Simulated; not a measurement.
## MgSe: do energies and stresses tell the same story?

Computed with DFT PBE, scalar-relativistic, plane waves, PAW.

Plane waves to 420 eV, a k mesh through Γ of 6×6×4 on the computed 4-atom cell and Gaussian smearing (0.02 eV); no spin polarisation.

Relaxed cell: P6_3mc, a = 4.256 Å, b = 4.256 Å, c = 6.865 Å, α = 90.00°, β = 90.00°, γ = 120.00°, 4 atoms in the primitive cell. This wurtzite form isn't the usual stable structure of the compound.

Energies at zero smearing and pressures from the stress tensor, at volumes with shape and atoms relaxed:
```
V (Å³/atom) E − E(first) (meV/atom) P (GPa)
     23.687                     0.00     7.49
     24.495                   -31.74     5.17
     25.302                   -52.62     3.19
     26.110                   -64.32     1.49
     26.918                   -68.06     0.03
     27.725                   -64.96    -1.22
     28.533                   -56.01    -2.30
     29.609                   -36.37    -3.50
```

Check P = −dE/dV between neighbouring volumes, and get the bulk modulus from the pressures alone.

With 1 eV/Å³ = 160.2 GPa:
| middle V (Å³/atom) | −ΔE/ΔV (GPa) | mean P (GPa) |
| --- | --- | --- |
| 24.091 | 6.298 | 6.328 |
| 24.899 | 4.143 | 4.180 |
| 25.706 | 2.320 | 2.342 |
| 26.514 | 0.742 | 0.760 |
| 27.321 | -0.613 | -0.597 |
| 28.129 | -1.776 | -1.763 |
| 29.071 | -2.923 | -2.902 |

The two differ by 0.04 GPa at most. The mean of two end pressures misses the average over a step by about ΔV² P″/12, up to 0.03 GPa here; with that taken off 0.01 GPa remains. Around V = 26.918 Å³/atom, the two neighbours give B = −V ΔP/ΔV = 26.918 × 2.72 / 1.615 = 45.3 GPa, against B0 = 44.9 GPa from the Birch–Murnaghan fit of the energies.

Wall times with 4 atoms in the input, where recorded: PBE fixed-volume relaxation (7 runs), 16 to 25 s each; PBE cell relaxation, 31 s; PBE single point, 1.9 min. They ran on one thread of Intel Xeon Platinum 8259CL (Skylake/Cascade Lake). Launch command: `dft run input.yaml --threads 1 --pin off --max-ram 2560MiB --backend cpu --events-out ev --progress --plain --runs-dir out`. This isn't a like-for-like benchmark. The hosts were shared, and the program was a development build.
